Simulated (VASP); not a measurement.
A run of VASP 6.6.1:

File run.py:

```python
from ase.calculators.vasp import Vasp
from ase.dft.bandgap import bandgap
from ase.io import read

atoms = read('HfS2.cif')
calc = Vasp(
    directory='calc',
    xc='optb88-vdw',
    pp='PBE',
    setups='recommended',
    pp_version='54',
    prec='Accurate',
    encut=520,
    ediff=1e-07,
    ismear=0,
    sigma=0.05,
    lreal=False,
    lasph=True,
    nelm=80,
    algo='Fast',
    isif=2,
    lwave=False,
    lcharg=False,
    lnoncollinear=True,
    lorbit=11,
    lsorbit=True,
    gga_compat=False,
    lmaxmix=4,
    kpts=[6, 6, 4],
    gamma=True,
)
atoms.calc = calc

print('energy (eV):', atoms.get_potential_energy())
print('free energy (eV):', atoms.get_potential_energy(force_consistent=True))
print('forces (eV/A):')
print(atoms.get_forces())
print('stress (eV/A^3, Voigt):', atoms.get_stress())
print('Fermi level (eV):', calc.get_fermi_level())
gap, top, bottom = bandgap(calc)
print('band gap (eV):', gap, 'from (spin, k, band)', top, 'to', bottom)
```

Contents of HfS2.cif:

```cif
data_HfS2
_cell_length_a 3.63966418
_cell_length_b 3.63966418
_cell_length_c 6.05556247
_cell_angle_alpha 90.00000000
_cell_angle_beta 90.00000000
_cell_angle_gamma 120.00000000
_space_group_name_H-M_alt 'P1'
_space_group_name_Hall 'P 1'
_space_group_IT_number 1
loop_
_space_group_symop_operation_xyz
'x,y,z'
loop_
_atom_site_label
_atom_site_type_symbol
_atom_site_symmetry_multiplicity
_atom_site_Wyckoff_symbol
_atom_site_fract_x
_atom_site_fract_y
_atom_site_fract_z
_atom_site_occupancy
Hf1 Hf 1 a 0.0000000000 0.0000000000 0.0000000000 1
S1 S 1 a 0.3333333333 0.6666666667 0.2360479500 1
S2 S 1 a 0.6666666667 0.3333333333 0.7639520500 1
```

Potentials or basis: VASP PAW PBE potentials, release 54 (Hf_pv, S).

Command:

```sh
$ python run.py
```

Hardware: 1 thread of Intel(R) Xeon(R) Platinum 8259CL CPU @ 2.50GHz (Skylake/Cascade Lake), on a shared host.

Problem. How long does it take, and how much memory?

Solution. Wall time 14 min on 1 thread of Intel(R) Xeon(R) Platinum 8259CL CPU @ 2.50GHz (Skylake/Cascade Lake), on a shared host, peak memory 0.79 GiB. Counts: scf iterations 18, k points 76.
